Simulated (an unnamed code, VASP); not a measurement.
# LiTi32O64 (interstitial Li+ along c in rutile) in two plane-wave programs, part 2 of 2

Aim: how closely do two programs agree when they are given the same cell, functional and k mesh? The unnamed-code run is a path of several images between two structures; VASP solves one of them, and the two are compared there.

VASP 6.6.1 and the unnamed code.

So far: The structure; the unnamed code: path of images, PBE.

**3. VASP: single point, PBE, pair 1**

Level of this step: PBE, no spin polarisation; plane waves and PAW (Ti_sv, O, Li_sv) (VASP).

The same cell, functional, mesh and smearing now go to VASP, with its own data sets.

Lines of VASP's logs that name or quote its potential files are left out.

Contents of INCAR:

```
SYSTEM = LiTi32O64
PREC = Accurate
ENCUT = 650
EDIFF = 1E-06
NELM = 120
ISMEAR = -1
SIGMA = 0.01
LREAL = Auto
ALGO = Normal
GGA = PE
NELECT = 770
NBANDS = 456
LASPH = .TRUE.
LORBIT = 11
LWAVE = .FALSE.
LCHARG = .FALSE.
ISIF = 2
GGA_COMPAT = .FALSE.
EFERMI = MIDGAP
NCORE = 2
```

Contents of POSCAR:

```
LiTi32O64
1.0
    0.0000000000      9.2865292428      5.9277717855
    9.2865292428      0.0000000000      5.9277717855
    9.2865292428      9.2865292428      0.0000000000
Ti O Li
32 64 1
Direct
    0.0127432374      0.0053699768      0.9901605385
    0.2587346811      0.2587990754      0.2415964845
[... 5 atom lines left out ...]
    0.3815488415      0.3806976085      0.8683185413
[... 3 atom lines left out ...]
    0.3673530317      0.8936008765      0.3598006576
[... 1 atom line left out ...]
    0.2665234083      0.7504904408      0.7368578073
    0.1293740705      0.6328843570      0.6196007960
[... 2 atom lines left out ...]
    0.7556846504      0.2625229018      0.2415778098
    0.6376464041      0.1195743801      0.1278656418
[... 1 atom line left out ...]
    0.4917748105      0.0179271668      0.5080908828
[... 4 atom lines left out ...]
    0.7677973404      0.7417590872      0.2323788026
[... 1 atom line left out ...]
    0.8694895499      0.8876406800      0.3650384099
    0.4998048335      0.5167140572      0.4966324530
[... 1 atom line left out ...]
    0.6434369238      0.6173821951      0.6293451556
[... 1 atom line left out ...]
    0.9957504209      0.9969505464      0.1550528516
    0.2465821421      0.2444016719      0.4052984305
[... 2 atom lines left out ...]
    0.9919090207      0.9974426274      0.3524178980
[... 1 atom line left out ...]
    0.2146803931      0.0255204870      0.3765379034
    0.4694039708      0.2767042061      0.1264877618
[... 3 atom lines left out ...]
    0.2741020306      0.4696361158      0.6281417228
[... 5 atom lines left out ...]
    0.2464281516      0.7461426174      0.4051885979
    0.0266397207      0.7194043512      0.3773402703
[... 1 atom line left out ...]
    0.9942609543      0.4966540312      0.3536792627
[... 4 atom lines left out ...]
    0.2503468929      0.7450615360      0.9029275673
[... 1 atom line left out ...]
    0.2733928004      0.9670345079      0.6312811397
[... 1 atom line left out ...]
    0.2460532401      0.7470069203      0.6007587167
    0.2194718869      0.5242261095      0.8780573119
    0.4747038056      0.7766677500      0.6191987424
    0.4957601224      0.9989456636      0.1520883733
[... 1 atom line left out ...]
    0.5243893375      0.2251273714      0.3764347251
[... 1 atom line left out ...]
    0.4878123888      0.0017430639      0.3496165146
    0.7468975126      0.2457434346      0.1023410774
    0.7107750722      0.0164474249      0.3812331189
[... 1 atom line left out ...]
    0.4957292659      0.9975884774      0.6569742598
    0.7475073865      0.2420774377      0.9081058785
[... 1 atom line left out ...]
    0.7754350868      0.4648408998      0.6332149759
[... 5 atom lines left out ...]
    0.7515812181      0.7379282164      0.4108357320
    0.5264712374      0.7248814240      0.3794628075
    0.7662231752      0.9607392266      0.1417081714
    0.4951131905      0.5004237859      0.3515417647
    0.7475503662      0.7457318181      0.0997737303
    0.7167980074      0.5234946803      0.3783558153
    0.9750723818      0.7744657879      0.1240685064
    0.4968583796      0.4963385944      0.6561252293
[... 3 atom lines left out ...]
    0.4960010287      0.4966473412      0.8521646501
    0.7488654457      0.7459667308      0.6030782861
[... 2 atom lines left out ...]
    0.5866168610      0.8367592920      0.4132838292
```

Contents of KPOINTS:

```
Automatic mesh
0
Gamma
1 1 1
0 0 0
```

PAW data sets: Ti_sv, O and Li_sv (PBE family, release 64).

Run with:

```console
mpirun -np 8 vasp_gam
```

Numbers of over 12 decimals in the logs are rounded to 6 here.

The log of the run:

```text
[banner, memory and clock lines left out]
running    8 mpi-ranks, on    1 nodes
[...]
LDA part: xc-table for (Slater+PW92), standard interpolation
 POSCAR, INCAR and KPOINTS ok, starting setup
[...]
entering main loop
       N       E                     dE             d eps       ncg     rms          rms(c)
DAV:   1     0.174946373078E+05    0.17495E+05   -0.47117E+05   920   0.251E+03
DAV:   2     0.380828268236E+04   -0.13686E+05   -0.13243E+05   912   0.764E+02
DAV:   3    -0.345819400631E+03   -0.41541E+04   -0.39091E+04  1152   0.329E+02
DAV:   4    -0.108889244399E+04   -0.74307E+03   -0.73582E+03  1224   0.141E+02
DAV:   5    -0.114282620501E+04   -0.53934E+02   -0.53873E+02  1424   0.369E+01BRMIX: very serious problems
 the old and the new charge density differ
 old charge density:   771.00000 new  770.00000
    0.127E+02
DAV:   6    -0.876631946042E+03    0.26619E+03   -0.19544E+03  1280   0.107E+02    0.517E+01
DAV:   7    -0.871154695769E+03    0.54773E+01   -0.34216E+02  1272   0.369E+01    0.311E+01
DAV:   8    -0.870925290254E+03    0.22941E+00   -0.81930E+01  1248   0.216E+01    0.175E+01
DAV:   9    -0.867717426960E+03    0.32079E+01   -0.35911E+01  1312   0.139E+01    0.543E+00
[...]
DAV:  17    -0.867755324810E+03   -0.35469E-05   -0.11610E-04  1320   0.235E-02    0.136E-02
DAV:  18    -0.867755330023E+03   -0.52130E-05   -0.18301E-05  1296   0.102E-02    0.105E-02
DAV:  19    -0.867755329996E+03    0.27285E-07   -0.56967E-06   984   0.626E-03
   1 F= -.86775533E+03 E0= -.86775533E+03  d E =0.000000E+00
```

OUTCAR, selected parts (step 3):

```text
  FREE ENERGIE OF THE ION-ELECTRON SYSTEM (eV)
  ---------------------------------------------------
  free  energy   TOTEN  =      -867.7553299959 eV

  energy  without entropy=     -867.7553299959  energy(sigma->0) =     -867.75533000
```

The run ends at a pressure of 2.20 GPa, with forces up to 0.083 eV/Å.

**4. Differences**

Known differences besides the potentials themselves: the cutoff is 420 eV in the unnamed code and 650 eV in VASP (PREC = Accurate, projectors in real space). Total energies have different zeros and are not compared.

Forces on 7 of the 97 atoms, those with the largest forces and the largest differences (eV/Å; atoms numbered as in POSCAR):

| atom | unnamed code x, y, z | VASP x, y, z |
| --- | --- | --- |
| Ti1 | -0.003, 0.003, 0.003 | 0.030, -0.017, -0.064 |
| Ti14 | 0.001, -0.014, -0.012 | 0.036, -0.021, -0.064 |
| Ti18 | -0.004, -0.003, 0.000 | -0.036, 0.008, -0.066 |
| Ti32 | 0.002, 0.005, -0.007 | 0.031, -0.024, -0.073 |
| O41 | -0.007, -0.010, 0.005 | -0.048, -0.054, 0.028 |
| O68 | 0.006, -0.003, 0.010 | 0.051, -0.047, 0.043 |
| O83 | 0.002, -0.007, 0.008 | 0.040, -0.045, 0.045 |

The forces differ by 26 meV/Å r.m.s., where the r.m.s. force is 0.006 eV/Å in the unnamed code and 0.028 eV/Å in VASP: the atoms lie near their places of rest in the unnamed code, so a percentage would say little (all taken over all components). The cell carries a charge of +1 e against a uniform background, so its pressure also hangs on how the neutralising background is counted, and in a defect's cell a gap may be the spacing between its levels.

**5. The unnamed code: path of images, PBE**

With cell and atoms fixed, the geometry can't cause a difference; cores, projectors, grids and the points listed under the comparison can.

The unnamed-code run is a path of several images between two structures; VASP solves one of them, and the two are compared there.

This is the run of step 2 again, met here at its other cell.

**6. VASP: single point, PBE, pair 2**

The same cell, functional, mesh and smearing now go to VASP, with its own data sets.

INCAR is that of step 3.

Contents of POSCAR:

```
LiTi32O64
1.0
    0.0000000000      9.2865292428      5.9277717855
    9.2865292428      0.0000000000      5.9277717855
    9.2865292428      9.2865292428      0.0000000000
Ti O Li
32 64 1
Direct
    0.0090176321      0.0075548682      0.9939751975
    0.2597042100      0.2584161076      0.2442071952
[... 5 atom lines left out ...]
    0.3831367826      0.3802085626      0.8690585959
[... 3 atom lines left out ...]
    0.3725650741      0.8917875817      0.3639073820
[... 1 atom line left out ...]
    0.2676236123      0.7507062456      0.7367174882
    0.1292545816      0.6338793857      0.6177688562
[... 2 atom lines left out ...]
    0.7575136361      0.2590221244      0.2394746636
    0.6355077710      0.1274276394      0.1196420612
[... 1 atom line left out ...]
    0.4925005109      0.0180206612      0.5083883849
[... 4 atom lines left out ...]
    0.7684333679      0.7421549819      0.2311007699
[... 1 atom line left out ...]
    0.8773290126      0.8854443157      0.3676147869
    0.5002196305      0.5179543509      0.4950330369
[... 1 atom line left out ...]
    0.6416578381      0.6227673576      0.6217023143
[... 1 atom line left out ...]
    0.9952080794      0.9952834574      0.1569986238
    0.2463878694      0.2431227098      0.4071473580
[... 2 atom lines left out ...]
    0.9927080951      0.9976407237      0.3535727291
[... 1 atom line left out ...]
    0.2153364547      0.0241111913      0.3779211398
    0.4697165242      0.2764792067      0.1257583680
[... 3 atom lines left out ...]
    0.2737880041      0.4696299545      0.6290957085
[... 5 atom lines left out ...]
    0.2477272711      0.7451970878      0.4051293389
    0.0263351739      0.7198118035      0.3780094313
[... 1 atom line left out ...]
    0.9929375587      0.4964984562      0.3533280822
[... 4 atom lines left out ...]
    0.2508647978      0.7440803879      0.9028691452
[... 1 atom line left out ...]
    0.2728013290      0.9664548815      0.6326927237
[... 1 atom line left out ...]
    0.2449792107      0.7467349127      0.6015718306
    0.2194310257      0.5238987042      0.8775081788
    0.4762021972      0.7779923415      0.6151664654
    0.4952208138      0.9967483621      0.1541961904
[... 1 atom line left out ...]
    0.5243891518      0.2251833960      0.3778981055
[... 1 atom line left out ...]
    0.4863891728      0.0055304060      0.3494141501
    0.7451291437      0.2453351003      0.1025098174
    0.7105465734      0.0145057996      0.3812398987
[... 1 atom line left out ...]
    0.4947441118      0.9972685880      0.6583952064
    0.7476354337      0.2428173389      0.9060463239
[... 1 atom line left out ...]
    0.7738868041      0.4655753860      0.6326973629
[... 5 atom lines left out ...]
    0.7553634974      0.7366112817      0.4086872171
    0.5277600013      0.7265057277      0.3806275975
    0.7641900408      0.9603981130      0.1441141037
    0.4939997202      0.5009458029      0.3520867772
    0.7472054896      0.7448448660      0.0995727625
    0.7162599992      0.5229425656      0.3780744647
    0.9753440675      0.7746133153      0.1223017519
    0.4965870308      0.4952607010      0.6566560938
[... 3 atom lines left out ...]
    0.4950136375      0.4979807309      0.8518631852
    0.7464933119      0.7455030604      0.6038295775
[... 2 atom lines left out ...]
    0.6174562486      0.8672746618      0.3817912374
```

KPOINTS is that of step 3.

Run with:

```console
mpirun -np 8 vasp_gam
```

The log of the run:

```text
[... set-up lines as in an earlier step ...]
 entering main loop
       N       E                     dE             d eps       ncg     rms          rms(c)
DAV:   1     0.174428667168E+05    0.17443E+05   -0.47182E+05   920   0.251E+03
DAV:   2     0.377159451941E+04   -0.13671E+05   -0.13236E+05   912   0.762E+02
DAV:   3    -0.294566239323E+03   -0.40662E+04   -0.38110E+04  1128   0.328E+02
DAV:   4    -0.108301454040E+04   -0.78845E+03   -0.77965E+03  1224   0.141E+02
DAV:   5    -0.114254492775E+04   -0.59530E+02   -0.59468E+02  1424   0.391E+01BRMIX: very serious problems
 the old and the new charge density differ
 old charge density:   771.00000 new  770.00000
    0.127E+02
DAV:   6    -0.876786151410E+03    0.26576E+03   -0.19593E+03  1272   0.107E+02    0.519E+01
DAV:   7    -0.871164144810E+03    0.56220E+01   -0.34378E+02  1288   0.370E+01    0.310E+01
DAV:   8    -0.870948284326E+03    0.21586E+00   -0.82058E+01  1272   0.216E+01    0.177E+01
DAV:   9    -0.867713162495E+03    0.32351E+01   -0.36227E+01  1296   0.140E+01    0.553E+00
[...]
DAV:  17    -0.867740504086E+03    0.34955E-05   -0.16188E-04  1368   0.273E-02    0.136E-02
DAV:  18    -0.867740509603E+03   -0.55164E-05   -0.23913E-05  1272   0.114E-02    0.111E-02
DAV:  19    -0.867740509828E+03   -0.22484E-06   -0.70450E-06  1040   0.692E-03
   1 F= -.86774051E+03 E0= -.86774051E+03  d E =0.000000E+00
```

Hardware: 8 MPI ranks of Intel Xeon 6975P-C (Granite Rapids), shared host.

Parts of OUTCAR (step 6):

```text
  FREE ENERGIE OF THE ION-ELECTRON SYSTEM (eV)
  ---------------------------------------------------
  free  energy   TOTEN  =      -867.7405098275 eV

  energy  without entropy=     -867.7405098275  energy(sigma->0) =     -867.74050983
```

The run ends at a pressure of 2.05 GPa, with forces up to 0.090 eV/Å.

**7. Side by side**

Forces on 7 of the 97 atoms, those with the largest forces and the largest differences (eV/Å; atoms numbered as in POSCAR):

| atom | unnamed code x, y, z | VASP x, y, z |
| --- | --- | --- |
| Ti4 | -0.003, -0.004, -0.008 | -0.031, -0.012, -0.078 |
| Ti24 | -0.011, 0.012, -0.001 | -0.002, 0.021, -0.075 |
| O40 | -0.017, 0.017, 0.010 | -0.054, 0.050, 0.031 |
| O47 | -0.023, 0.010, 0.018 | -0.057, 0.044, 0.049 |
| O64 | -0.018, 0.004, 0.009 | -0.062, 0.032, 0.053 |
| O78 | 0.022, 0.019, 0.002 | 0.052, 0.052, 0.027 |
| O85 | 0.024, 0.020, 0.007 | 0.058, 0.053, 0.045 |

The forces differ by 26 meV/Å r.m.s., which is 90.7 % of the r.m.s. force of 0.029 eV/Å (both taken over all components). The cell carries a charge of +1 e against a uniform background, so its pressure also hangs on how the neutralising background is counted, and in a defect's cell a gap may be the spacing between its levels.

**8. The unnamed code: path of images, PBE**

A single point takes one fixed geometry, so differences don't come from the geometry; what else differs is listed under the comparison.

The unnamed-code run is a path of several images between two structures; VASP solves one of them, and the two are compared there.

This is the run of step 2 again, met here at its other cell.

**9. VASP: single point, PBE, pair 3**

The same cell, functional, mesh and smearing now go to VASP, with its own data sets.

INCAR is that of step 6.

Contents of POSCAR:

```
LiTi32O64
1.0
    0.0000000000      9.2865292428      5.9277717855
    9.2865292428      0.0000000000      5.9277717855
    9.2865292428      9.2865292428      0.0000000000
Ti O Li
32 64 1
Direct
    0.0015034983      0.0098990999      0.9999654036
    0.2579803579      0.2585604454      0.2469054695
[... 5 atom lines left out ...]
    0.3838872247      0.3802938477      0.8691905071
[... 3 atom lines left out ...]
    0.3778061966      0.8883297600      0.3675983371
[... 1 atom line left out ...]
    0.2658432543      0.7516149438      0.7386456948
    0.1295535806      0.6345600128      0.6165550913
[... 2 atom lines left out ...]
    0.7599503514      0.2514008302      0.2385829819
    0.6291513750      0.1364919669      0.1123837906
[... 1 atom line left out ...]
    0.4928120773      0.0183238283      0.5081093387
[... 4 atom lines left out ...]
    0.7683950334      0.7427986029      0.2307898889
[... 1 atom line left out ...]
    0.8867195536      0.8788194008      0.3719521950
    0.5011149768      0.5163570545      0.4938284254
[... 1 atom line left out ...]
    0.6381351813      0.6280297913      0.6163130302
[... 1 atom line left out ...]
    0.9935141216      0.9941385745      0.1589974318
    0.2458329371      0.2431146987      0.4078282792
[... 2 atom lines left out ...]
    0.9943819921      0.9984508966      0.3531004650
[... 1 atom line left out ...]
    0.2169428136      0.0231506063      0.3783583862
    0.4697172205      0.2746739538      0.1265376187
[... 3 atom lines left out ...]
    0.2736150098      0.4694837733      0.6294067523
[... 5 atom lines left out ...]
    0.2473002746      0.7447652456      0.4054638358
    0.0245063895      0.7197827227      0.3790866970
[... 1 atom line left out ...]
    0.9928592383      0.4959888660      0.3531936212
[... 4 atom lines left out ...]
    0.2501768331      0.7440539189      0.9036429331
[... 1 atom line left out ...]
    0.2721288300      0.9670099671      0.6328707430
[... 1 atom line left out ...]
    0.2453332288      0.7466992267      0.6015183552
    0.2192336276      0.5237307036      0.8775163781
    0.4746412400      0.7769467544      0.6187670436
    0.4959710963      0.9962919505      0.1553536173
[... 1 atom line left out ...]
    0.5234875084      0.2250485623      0.3789691340
[... 1 atom line left out ...]
    0.4878326224      0.0034266746      0.3517200023
    0.7440428163      0.2436181821      0.1033342601
    0.7110052009      0.0179373354      0.3805632134
[... 1 atom line left out ...]
    0.4942074083      0.9976730327      0.6590009346
    0.7484148462      0.2445680507      0.9039721327
[... 1 atom line left out ...]
    0.7728910004      0.4671710779      0.6315742911
[... 5 atom lines left out ...]
    0.7533406647      0.7379650603      0.4070073747
    0.5267382201      0.7249808522      0.3795691613
    0.7677457216      0.9612068041      0.1404027136
    0.4939234076      0.5003589658      0.3520329012
    0.7475301832      0.7443455704      0.0991152959
    0.7167125364      0.5223849299      0.3779945102
    0.9749881451      0.7738028636      0.1223825446
    0.4964576485      0.4955761566      0.6564097706
[... 3 atom lines left out ...]
    0.4945515077      0.4974725129      0.8524560419
    0.7461278359      0.7462141975      0.6023333246
[... 2 atom lines left out ...]
    0.6455713319      0.8958174615      0.3543676934
```

KPOINTS is that of step 6.

Run with:

```console
mpirun -np 8 vasp_gam
```

The log of the run:

```text
[... set-up lines as in an earlier step ...]
 entering main loop
       N       E                     dE             d eps       ncg     rms          rms(c)
DAV:   1     0.174719039847E+05    0.17472E+05   -0.47146E+05   912   0.251E+03
DAV:   2     0.378568757419E+04   -0.13686E+05   -0.13249E+05   912   0.762E+02
DAV:   3    -0.318575261149E+03   -0.41043E+04   -0.38432E+04  1136   0.328E+02
DAV:   4    -0.108683734341E+04   -0.76826E+03   -0.76028E+03  1240   0.140E+02
DAV:   5    -0.114235592672E+04   -0.55519E+02   -0.55449E+02  1400   0.375E+01BRMIX: very serious problems
 the old and the new charge density differ
 old charge density:   771.00000 new  770.00000
    0.127E+02
DAV:   6    -0.876239690393E+03    0.26612E+03   -0.19405E+03  1256   0.106E+02    0.518E+01
DAV:   7    -0.870973575113E+03    0.52661E+01   -0.33588E+02  1280   0.365E+01    0.309E+01
DAV:   8    -0.871003109678E+03   -0.29535E-01   -0.80921E+01  1272   0.214E+01    0.179E+01
DAV:   9    -0.867718496122E+03    0.32846E+01   -0.37169E+01  1272   0.143E+01    0.570E+00
[...]
DAV:  17    -0.867714473220E+03    0.14699E-05   -0.13502E-04  1320   0.264E-02    0.134E-02
DAV:  18    -0.867714478317E+03   -0.50971E-05   -0.19574E-05  1304   0.113E-02    0.103E-02
DAV:  19    -0.867714478448E+03   -0.13081E-06   -0.66927E-06  1016   0.670E-03
   1 F= -.86771448E+03 E0= -.86771448E+03  d E =0.000000E+00
```

Hardware: 8 MPI ranks of Intel Xeon 6975P-C (Granite Rapids), shared host.

Parts of OUTCAR (step 9):

```text
  FREE ENERGIE OF THE ION-ELECTRON SYSTEM (eV)
  ---------------------------------------------------
  free  energy   TOTEN  =      -867.7144784482 eV

  energy  without entropy=     -867.7144784482  energy(sigma->0) =     -867.71447845
```

The run ends at a pressure of 2.09 GPa, with forces up to 0.081 eV/Å.

**10. Differences**

Forces on 8 of the 97 atoms, those with the largest forces and the largest differences (eV/Å; atoms numbered as in POSCAR):

| atom | unnamed code x, y, z | VASP x, y, z |
| --- | --- | --- |
| Ti3 | -0.006, 0.012, -0.014 | -0.010, 0.006, -0.080 |
| Ti4 | -0.005, -0.002, -0.011 | -0.016, -0.017, -0.069 |
| Ti10 | -0.004, 0.005, -0.006 | -0.020, 0.007, -0.067 |
| Ti13 | 0.016, -0.001, -0.004 | 0.036, 0.003, -0.058 |
| Ti24 | 0.006, -0.010, -0.010 | 0.018, 0.003, -0.071 |
| Ti31 | 0.000, 0.000, -0.013 | 0.011, -0.017, -0.067 |
| Ti32 | -0.009, 0.009, -0.004 | 0.001, -0.001, -0.070 |
| O82 | 0.006, -0.009, 0.002 | -0.052, -0.020, 0.028 |

The forces differ by 26 meV/Å r.m.s., where the r.m.s. force is 0.006 eV/Å in the unnamed code and 0.028 eV/Å in VASP: the atoms lie near their places of rest in the unnamed code, so a percentage would say little (all taken over all components). The cell carries a charge of +1 e against a uniform background, so its pressure also hangs on how the neutralising background is counted, and in a defect's cell a gap may be the spacing between its levels.

**11. Outcome**

| Property | Result |
| --- | --- |
| r.m.s. force difference (single point, PBE, pair 1) | 26 meV/Å |
| r.m.s. force difference (single point, PBE, pair 2) | 26 meV/Å |
| r.m.s. force difference (single point, PBE, pair 3) | 26 meV/Å |

What this shows: The r.m.s. force difference is 26 meV/Å (single point, PBE, pair 1), beyond the 12 meV/Å picked in this series as the mark of a large difference. What causes the difference of the single point, PBE, pair 1 pair stays open here. What causes the difference of the single point, PBE, pair 2 pair stays open here. What causes the difference of the single point, PBE, pair 3 pair stays open here. 2 further pairs of this series are not shown here. How closely two codes agree says nothing of how well the functional describes the real material.

[Lines on the potential files, build, host, timing and source positions are cut from VASP's logs without a mark.]

[Logs are printed without paths, hosts, clocks, repeated set-up lines and the standing remarks that a program may print on its own settings, such as how far it seeks lower states.]

[Hosts, paths, dates, database ids (printed as entryN), source tags and the programs' standing remarks are cut or masked in the printed files.]

[VASP runs that did not converge can be left out without a line of their own.]
